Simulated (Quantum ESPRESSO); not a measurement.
# TiClO (Pmmn) in Quantum ESPRESSO: equation of state

Aim: energy against volume of TiClO in PBE, for its equilibrium volume and stiffness.

All numbers are computed with Quantum ESPRESSO 7.5; they aren't measurements. Logs are shortened: lines on timing, memory, paths and dates and some standing lists are left out, and cuts for length are marked.

## (1) The crystal as given

The structure is orthorhombic, space group Pmmn (No. 59). The conventional cell has a = 3.380 Å, b = 3.790 Å, c = 8.030 Å, α = 90.00°, β = 90.00°, γ = 90.00°. Ti (site symmetry mm2) has 2 O at 1.95 Å as nearest neighbours. Around Cl (site symmetry mm2) lie 2 Ti at 2.32 Å. Around O (site symmetry mm2) lie 2 Ti at 1.95 Å.

## (2) Single point, PBE, 16.12 Å³/atom

File pw.in:

```
&CONTROL
  calculation = 'scf'
  prefix = 'pwscf'
  outdir = './tmp'
  pseudo_dir = './pseudo'
  tprnfor = .true.
  tstress = .true.
  disk_io = 'nowf'
/
&SYSTEM
  ibrav = 0
  nat = 6
  ntyp = 3
  ecutwfc = 55
  ecutrho = 440
  nbnd = 34
  occupations = 'smearing'
  smearing = 'fd'
  degauss = 0.00367493
/
&ELECTRONS
  conv_thr = 1.2d-09
  electron_maxstep = 120
  mixing_beta = 0.5
/
ATOMIC_SPECIES
Ti    47.8670 ti_pbe_v1.4.uspp.F.UPF
Cl    35.4500 cl_pbe_v1.4.uspp.F.UPF
O     15.9990 O.pbe-n-kjpaw_psl.0.1.UPF
CELL_PARAMETERS angstrom
   3.3110010475    0.0000000000    0.0000000000
   0.0000000000    3.7126313520    0.0000000000
   0.0000000000    0.0000000000    7.8660764530
ATOMIC_POSITIONS crystal
Ti     0.5000000000    0.0000000000    0.8780000000
Ti     0.0000000000    0.5000000000    0.1220000000
Cl     0.0000000000    0.0000000000    0.6800000000
Cl     0.5000000000    0.5000000000    0.3200000000
O      0.0000000000    0.0000000000    0.0650000000
O      0.5000000000    0.5000000000    0.9350000000
K_POINTS automatic
8 7 4 0 0 0
```

Potentials or basis: SSSP 1.3 efficiency PBE.

On the command line:

```console
$ OMP_NUM_THREADS=1 mpirun -n 2 pw.x -nk 2 -in pw.in > pw.out
```

pw.out:

```text
This program is part of the open-source Quantum ESPRESSO suite
     for quantum simulation of materials; please cite
         "P. Giannozzi et al., J. Phys.:Condens. Matter 21 395502 (2009);
         "P. Giannozzi et al., J. Phys.:Condens. Matter 29 465901 (2017);
         "P. Giannozzi et al., J. Chem. Phys. 152 154105 (2020);
     in publications or presentations arising from this work. More details at

     file O.pbe-n-kjpaw_psl.0.1.UPF: wavefunction(s)  2P renormalized
     Message from routine setup:
     using ibrav=0 with symmetry is DISCOURAGED, use correct ibrav instead

     K-points division:     npool     =       2
     Subspace diagonalization in iterative solution of the eigenvalue problem:
     a serial algorithm will be used

     G-vector sticks info
     --------------------
     sticks:   dense  smooth     PW     G-vecs:    dense   smooth      PW
     Sum        1535     769    227               101653    36027    5793

     Using Slab Decomposition

     bravais-lattice index     =            0
     lattice parameter (alat)  =       6.2569  a.u.
     unit-cell volume          =     652.5231 (a.u.)^3
     number of atoms/cell      =            6
     number of atomic types    =            3
     number of electrons       =        50.00
     number of Kohn-Sham states=           34
     kinetic-energy cutoff     =      55.0000  Ry
     charge density cutoff     =     440.0000  Ry
     scf convergence threshold =      1.2E-09
     mixing beta               =       0.5000
     number of iterations used =            8  plain     mixing
     Exchange-correlation= SLA  PW   PBX  PBC
                           (   1   4   3   4   0   0   0)

     celldm(1)=   6.256885  celldm(2)=   0.000000  celldm(3)=   0.000000
     celldm(4)=   0.000000  celldm(5)=   0.000000  celldm(6)=   0.000000

     crystal axes: (cart. coord. in units of alat)
               a(1) = (   1.000000   0.000000   0.000000 )
               a(2) = (   0.000000   1.121302   0.000000 )
               a(3) = (   0.000000   0.000000   2.375740 )

     reciprocal axes: (cart. coord. in units 2 pi/alat)
               b(1) = (  1.000000  0.000000  0.000000 )
               b(2) = (  0.000000  0.891821  0.000000 )
               b(3) = (  0.000000  0.000000  0.420922 )

     PseudoPot. # 1 for Ti read from file:
     ti_pbe_v1.4.uspp.F.UPF
     Pseudo is Ultrasoft + core correction, Zval = 12.0
     Generated by new atomic code, or converted to UPF format
     Using radial grid of  851 points,  6 beta functions with:
                l(1) =   0
                l(2) =   0
                l(3) =   1
                l(4) =   1
                l(5) =   2
                l(6) =   2
     Q(r) pseudized with  6 coefficients,  rinner =    1.000   1.000   1.000
                                                       1.000   1.000

     PseudoPot. # 2 for Cl read from file:
     cl_pbe_v1.4.uspp.F.UPF
     Pseudo is Ultrasoft + core correction, Zval =  7.0
     Generated by new atomic code, or converted to UPF format
     Using radial grid of  909 points,  6 beta functions with:
                l(1) =   0
                l(2) =   0
                l(3) =   1
                l(4) =   1
                l(5) =   2
                l(6) =   2
     Q(r) pseudized with  8 coefficients,  rinner =    1.300   1.300   1.300
                                                       1.300   1.300

     PseudoPot. # 3 for O  read from file:
     O.pbe-n-kjpaw_psl.0.1.UPF
     Pseudo is Projector augmented-wave + core cor, Zval =  6.0
     Generated using "atomic" code by A. Dal Corso  v.5.0.99 svn rev. 10869
     Shape of augmentation charge: BESSEL
     Using radial grid of 1095 points,  4 beta functions with:
                l(1) =   0
                l(2) =   0
                l(3) =   1
                l(4) =   1
     Q(r) pseudized with 0 coefficients

     atomic species   valence    mass     pseudopotential
     Ti               12.00    47.86700     Ti( 1.00)
     Cl                7.00    35.45000     Cl( 1.00)
     O                 6.00    15.99900     O ( 1.00)

      8 Sym. Ops., with inversion, found ( 4 have fractional translation)

   Cartesian axes

     site n.     atom                  positions (alat units)
         1        Ti     tau(   1) = (   0.5000000   0.0000000   2.0858994  )
         2        Ti     tau(   2) = (   0.0000000   0.5606509   0.2898402  )
         3        Cl     tau(   3) = (   0.0000000   0.0000000   1.6155030  )
         4        Cl     tau(   4) = (   0.5000000   0.5606509   0.7602367  )
         5        O      tau(   5) = (   0.0000000   0.0000000   0.1544231  )
         6        O      tau(   6) = (   0.5000000   0.5606509   2.2213166  )

     number of k points=    60  Fermi-Dirac smearing, width (Ry)=  0.0037
                       cart. coord. in units 2pi/alat
        k(    1) = (   0.0000000   0.0000000   0.0000000), wk =   0.0089286
[... 57 lines left out ...]
   -11.2809 -11.2809  -7.9708  -7.9708   1.7651   1.7651   2.1426   2.1426
     3.0645   3.0645   3.5627   3.5627   4.3753   4.3753   4.6849   4.6849
     9.2666   9.2666   9.8990   9.8990  10.0322  10.0322  11.4235  11.4235
    11.9936  11.9936

          k =-0.5000 0.0000-0.2105 (  4492 PWs)   bands (ev):

   -49.2445 -49.2445 -25.7369 -25.7369 -25.6400 -25.6400 -25.4256 -25.4256
   -11.2809 -11.2809  -7.9707  -7.9707   1.7267   1.7267   2.1891   2.1891
     3.0641   3.0641   3.5858   3.5858   4.3371   4.3371   4.6856   4.6856
     9.2727   9.2727   9.9025   9.9025  10.0238  10.0238  11.3718  11.3718
    12.0833  12.0833

          k =-0.5000 0.1274 0.0000 (  4498 PWs)   bands (ev):

   -49.2438 -49.2438 -25.7768 -25.7768 -25.6172 -25.6172 -25.4300 -25.4300
   -11.1572 -11.1572  -7.9468  -7.9468   1.7658   1.7658   2.1033   2.1033
     2.5940   2.5940   3.6088   3.6088   4.3724   4.3724   4.7441   4.7441
     9.2954   9.2954   9.7754   9.7754   9.9560   9.9560  11.5457  11.5457
    12.1120  12.1120

          k =-0.5000 0.1274 0.1052 (  4494 PWs)   bands (ev):

   -49.2438 -49.2438 -25.7768 -25.7768 -25.6172 -25.6172 -25.4300 -25.4300
   -11.1572 -11.1572  -7.9467  -7.9467   1.7304   1.7304   2.1534   2.1534
     2.5918   2.5918   3.6010   3.6010   4.3518   4.3518   4.7580   4.7580
     9.3101   9.3101   9.7545   9.7545   9.9570   9.9570  11.4783  11.4783
    12.2157  12.2157

          k =-0.5000 0.1274-0.2105 (  4480 PWs)   bands (ev):

   -49.2438 -49.2438 -25.7768 -25.7768 -25.6172 -25.6172 -25.4300 -25.4300
   -11.1572 -11.1572  -7.9466  -7.9466   1.7016   1.7016   2.1972   2.1972
     2.5897   2.5897   3.5926   3.5926   4.3324   4.3324   4.7707   4.7707
     9.3264   9.3264   9.7319   9.7319   9.9582   9.9582  11.4256  11.4256
    12.3058  12.3058

          k =-0.5000 0.2548 0.0000 (  4494 PWs)   bands (ev):

   -49.2424 -49.2424 -25.8463 -25.8463 -25.5833 -25.5833 -25.4420 -25.4420
   -10.8698 -10.8698  -7.8915  -7.8915   1.3440   1.3440   2.1829   2.1829
     2.3774   2.3774   3.6220   3.6220   3.9293   3.9293   4.6033   4.6033
     9.3616   9.3616   9.9207   9.9207  10.0140  10.0140  11.5869  11.5869
    12.3506  12.3506

          k =-0.5000 0.2548 0.1052 (  4486 PWs)   bands (ev):

   -49.2424 -49.2424 -25.8463 -25.8463 -25.5833 -25.5833 -25.4420 -25.4420
   -10.8699 -10.8699  -7.8914  -7.8914   1.3489   1.3489   2.1854   2.1854
     2.3741   2.3741   3.6025   3.6025   3.9077   3.9077   4.6466   4.6466
     9.3630   9.3630   9.9082   9.9082  10.0058  10.0058  11.5319  11.5319
    12.4303  12.4303

          k =-0.5000 0.2548-0.2105 (  4468 PWs)   bands (ev):

   -49.2424 -49.2424 -25.8463 -25.8463 -25.5833 -25.5833 -25.4420 -25.4420
   -10.8699 -10.8699  -7.8913  -7.8913   1.3539   1.3539   2.1868   2.1868
     2.3719   2.3719   3.5834   3.5834   3.8886   3.8886   4.6870   4.6870
     9.3649   9.3649   9.8933   9.8933   9.9995   9.9995  11.4856  11.4856
    12.5002  12.5002

          k =-0.5000 0.3822 0.0000 (  4472 PWs)   bands (ev):

   -49.2412 -49.2412 -25.8954 -25.8954 -25.5587 -25.5587 -25.4551 -25.4551
   -10.6287 -10.6287  -7.8459  -7.8459   0.9044   0.9044   2.2924   2.2924
     2.6344   2.6344   3.2632   3.2632   3.6740   3.6740   4.2803   4.2803
     9.4840   9.4840   9.9599   9.9599  10.4054  10.4054  11.6229  11.6229
    12.4521  12.4521

          k =-0.5000 0.3822 0.1052 (  4482 PWs)   bands (ev):

   -49.2412 -49.2412 -25.8954 -25.8954 -25.5587 -25.5587 -25.4551 -25.4551
   -10.6287 -10.6287  -7.8459  -7.8459   0.9145   0.9145   2.3063   2.3063
     2.5940   2.5940   3.2523   3.2523   3.6518   3.6518   4.3395   4.3395
     9.4722   9.4722   9.9602   9.9602  10.3839  10.3839  11.6093  11.6093
    12.4624  12.4624

          k =-0.5000 0.3822-0.2105 (  4476 PWs)   bands (ev):

   -49.2412 -49.2412 -25.8954 -25.8954 -25.5587 -25.5587 -25.4551 -25.4551
   -10.6287 -10.6287  -7.8459  -7.8459   0.9248   0.9248   2.3258   2.3258
     2.5463   2.5463   3.2486   3.2486   3.6279   3.6279   4.3949   4.3949
     9.4606   9.4606   9.9606   9.9606  10.3621  10.3621  11.5967  11.5967
    12.4711  12.4711

     the Fermi energy is     9.1755 ev

!    total energy              =    -389.09736778 Ry
     estimated scf accuracy    <          1.0E-09 Ry
     smearing contrib. (-TS)   =      -0.00339843 Ry
     internal energy E=F+TS    =    -389.09396935 Ry

     The total energy is F=E-TS. E is the sum of the following terms:
     one-electron contribution =    -298.12720463 Ry
     hartree contribution      =     168.23644770 Ry
     xc contribution           =     -70.22621981 Ry
     ewald contribution        =    -169.95163560 Ry
     one-center paw contrib.   =     -19.02535701 Ry

     convergence has been achieved in  12 iterations

     negative rho (up, down):  3.086E-02 0.000E+00

     Forces acting on atoms (cartesian axes, Ry/au):

     atom    1 type  1   force =     0.00000000    0.00000000    0.06607863
     atom    2 type  1   force =     0.00000000    0.00000000   -0.06607863
     atom    3 type  2   force =     0.00000000    0.00000000   -0.08335116
     atom    4 type  2   force =     0.00000000    0.00000000    0.08335116
     atom    5 type  3   force =     0.00000000    0.00000000   -0.00731125
     atom    6 type  3   force =     0.00000000    0.00000000    0.00731125

     Total force =     0.150780     Total SCF correction =     0.000092

     Computing stress (Cartesian axis) and pressure

     negative rho (up, down):  3.086E-02 0.000E+00
          total   stress  (Ry/bohr**3)                   (kbar)     P=      100.83
   0.00042552   0.00000000   0.00000000           62.60        0.00        0.00
   0.00000000   0.00071712   0.00000000            0.00      105.49        0.00
   0.00000000   0.00000000   0.00091373            0.00        0.00      134.41

=------------------------------------------------------------------------------=
   JOB DONE.
=------------------------------------------------------------------------------=
```

It took 1.9 min on 2 MPI ranks of Arm Neoverse V1, shared host; peak memory 0.68 GiB.

Results:

```yaml
Free_energy: -5293.9394 eV
Pressure: 10.1 GPa
Largest_force: 2.143 eV/Å
Band_gap_on_the_k_mesh: none (metal or under the smearing width)
```

Caveat: the cell's inner coordinates are idealised or old, which leaves forces on the atoms; semilocal functionals often make such compounds metallic where correlation or magnetic order opens a gap, which also shifts bond lengths.

## (3) Single point, PBE, 16.46 Å³/atom

Changes to pw.in since step 2:

```diff
@@ -30,5 +30,5 @@
 CELL_PARAMETERS angstrom
-   3.3110010475    0.0000000000    0.0000000000
-   0.0000000000    3.7126313520    0.0000000000
-   0.0000000000    0.0000000000    7.8660764530
+   3.3343187245    0.0000000000    0.0000000000
+   0.0000000000    3.7387775047    0.0000000000
+   0.0000000000    0.0000000000    7.9214731827
 ATOMIC_POSITIONS crystal
```

Potentials or basis: SSSP 1.3 efficiency PBE.

On the command line:

```console
$ OMP_NUM_THREADS=1 mpirun -n 2 pw.x -nk 2 -in pw.in > pw.out
```

It took 2 min on 2 MPI ranks of Arm Neoverse V1, shared host; peak memory 0.7 GiB.

Results (log left out):

```yaml
Free_energy: -5294.0508 eV
Pressure: 7.2 GPa
Largest_force: 1.849 eV/Å
Band_gap_on_the_k_mesh: none (metal or under the smearing width)
```

Caveat: the cell's inner coordinates are idealised or old, which leaves forces on the atoms; this functional lacks dispersion, which binds the layers, so the pressure and a relaxed spacing across them are unreliable; semilocal functionals often make such compounds metallic where correlation or magnetic order opens a gap, which also shifts bond lengths.

## (4) Single point, PBE, 16.80 Å³/atom

Changes to pw.in since step 3:

```diff
@@ -30,5 +30,5 @@
 CELL_PARAMETERS angstrom
-   3.3343187245    0.0000000000    0.0000000000
-   0.0000000000    3.7387775047    0.0000000000
-   0.0000000000    0.0000000000    7.9214731827
+   3.3573147527    0.0000000000    0.0000000000
+   0.0000000000    3.7645629920    0.0000000000
+   0.0000000000    0.0000000000    7.9761057587
 ATOMIC_POSITIONS crystal
```

On the command line:

```console
$ OMP_NUM_THREADS=1 mpirun -n 2 pw.x -nk 2 -in pw.in > pw.out
```

Wall time 1.9 min (2 MPI ranks of Arm Neoverse V1, shared host); peak memory 0.7 GiB.

It converged, with:

```yaml
Free_energy: -5294.1264 eV
Pressure: 4.5 GPa
Largest_force: 1.692 eV/Å
Band_gap_on_the_k_mesh: none (metal or under the smearing width)
```

Caveat: the cell's inner coordinates are idealised or old, which leaves forces on the atoms; this functional lacks dispersion, which binds the layers, so the pressure and a relaxed spacing across them are unreliable; semilocal functionals often make such compounds metallic where correlation or magnetic order opens a gap, which also shifts bond lengths.

## (5) Single point, PBE, 17.14 Å³/atom

Changes to pw.in since step 4:

```diff
@@ -30,5 +30,5 @@
 CELL_PARAMETERS angstrom
-   3.3573147527    0.0000000000    0.0000000000
-   0.0000000000    3.7645629920    0.0000000000
-   0.0000000000    0.0000000000    7.9761057587
+   3.3800000000    0.0000000000    0.0000000000
+   0.0000000000    3.7900000000    0.0000000000
+   0.0000000000    0.0000000000    8.0300000000
 ATOMIC_POSITIONS crystal
```

On the command line:

```console
$ OMP_NUM_THREADS=1 mpirun -n 2 pw.x -nk 2 -in pw.in > pw.out
```

Run time: 1.8 min. Hardware: 2 MPI ranks of Arm Neoverse V1, shared host; peak memory 0.72 GiB.

It converged, with:

| Quantity | Value |
| --- | --- |
| Free energy | -5294.1697 eV |
| Pressure | 2.1 GPa |
| Largest force | 1.685 eV/Å |
| Band gap on the k mesh | none (metal or under the smearing width) |

Caveat: the cell's inner coordinates are idealised or old, which leaves forces on the atoms; this functional lacks dispersion, which binds the layers, so the pressure and a relaxed spacing across them are unreliable; semilocal functionals often make such compounds metallic where correlation or magnetic order opens a gap, which also shifts bond lengths.

## (6) Single point, PBE, 17.49 Å³/atom

Changes to pw.in since step 5:

```diff
@@ -30,5 +30,5 @@
 CELL_PARAMETERS angstrom
-   3.3800000000    0.0000000000    0.0000000000
-   0.0000000000    3.7900000000    0.0000000000
-   0.0000000000    0.0000000000    8.0300000000
+   3.4023847583    0.0000000000    0.0000000000
+   0.0000000000    3.8151000692    0.0000000000
+   0.0000000000    0.0000000000    8.0831803578
 ATOMIC_POSITIONS crystal
```

Potentials or basis: SSSP 1.3 efficiency PBE.

On the command line:

```console
$ OMP_NUM_THREADS=1 mpirun -n 2 pw.x -nk 2 -in pw.in > pw.out
```

Wall time 1.9 min (2 MPI ranks of Arm Neoverse V1, shared host); peak memory 0.74 GiB.

It converged, with:

* Free energy: -5294.1838 eV
* Pressure: 0.0 GPa
* Largest force: 1.677 eV/Å
* Band gap on the k mesh: none (metal or under the smearing width)

Caveat: the cell's inner coordinates are idealised or old, which leaves forces on the atoms; this functional lacks dispersion, which binds the layers, so the pressure and a relaxed spacing across them are unreliable; semilocal functionals often make such compounds metallic where correlation or magnetic order opens a gap, which also shifts bond lengths.

## (7) Single point, PBE, 17.83 Å³/atom

Changes to pw.in since step 6:

```diff
@@ -30,5 +30,5 @@
 CELL_PARAMETERS angstrom
-   3.4023847583    0.0000000000    0.0000000000
-   0.0000000000    3.8151000692    0.0000000000
-   0.0000000000    0.0000000000    8.0831803578
+   3.4244787849    0.0000000000    0.0000000000
+   0.0000000000    3.8398741405    0.0000000000
+   0.0000000000    0.0000000000    8.1356700127
 ATOMIC_POSITIONS crystal
```

On the command line:

```console
$ OMP_NUM_THREADS=1 mpirun -n 2 pw.x -nk 2 -in pw.in > pw.out
```

It took 2 min on 2 MPI ranks of Arm Neoverse V1, shared host; peak memory 0.74 GiB.

The run converged. Its results:

* Free energy: -5294.1717 eV
* Pressure: -2.0 GPa
* Largest force: 1.667 eV/Å
* Band gap on the k mesh: none (metal or under the smearing width)

Caveat: the cell's inner coordinates are idealised or old, which leaves forces on the atoms; this functional lacks dispersion, which binds the layers, so the pressure and a relaxed spacing across them are unreliable; semilocal functionals often make such compounds metallic where correlation or magnetic order opens a gap, which also shifts bond lengths.

## (8) Single point, PBE, 18.17 Å³/atom

Changes to pw.in since step 7:

```diff
@@ -30,5 +30,5 @@
 CELL_PARAMETERS angstrom
-   3.4244787849    0.0000000000    0.0000000000
-   0.0000000000    3.8398741405    0.0000000000
-   0.0000000000    0.0000000000    8.1356700127
+   3.4462913398    0.0000000000    0.0000000000
+   0.0000000000    3.8643325970    0.0000000000
+   0.0000000000    0.0000000000    8.1874909641
 ATOMIC_POSITIONS crystal
```

On the command line:

```console
$ OMP_NUM_THREADS=1 mpirun -n 2 pw.x -nk 2 -in pw.in > pw.out
```

Wall time 1.8 min (2 MPI ranks of Arm Neoverse V1, shared host); peak memory 0.76 GiB.

Results (log left out):

```yaml
Free_energy: -5294.1360 eV
Pressure: -3.7 GPa
Largest_force: 1.655 eV/Å
Band_gap_on_the_k_mesh: none (metal or under the smearing width)
```

Caveat: the cell's inner coordinates are idealised or old, which leaves forces on the atoms; this functional lacks dispersion, which binds the layers, so the pressure and a relaxed spacing across them are unreliable; semilocal functionals often make such compounds metallic where correlation or magnetic order opens a gap, which also shifts bond lengths.

## (9) Equation of state, PBE

Potentials or basis: SSSP 1.3 efficiency PBE.

This step only gathers the single runs of the series.

Results:

```yaml
Equilibrium_volume: 17.49 Å³/atom
Bulk_modulus_at_fixed_shape_and_positions: 104 GPa
Pressure_derivative_of_the_bulk_modulus: 4.3
```

Energy against volume, from the lowest point:
```csv
volume (Å³/atom),energy (meV/atom)
16.116,40.74
16.459,22.17
16.801,9.57
17.144,2.36
17.487,0.00
17.830,2.02
18.173,7.98
```

Caveat: the cell was scaled at fixed shape and fractional positions, which overstates the stiffness of a crystal with free parameters, most of all of layers and chains; the cell's inner coordinates are idealised or old, which leaves forces on the atoms; this functional lacks dispersion, which binds the layers, so the pressure and a relaxed spacing across them are unreliable.
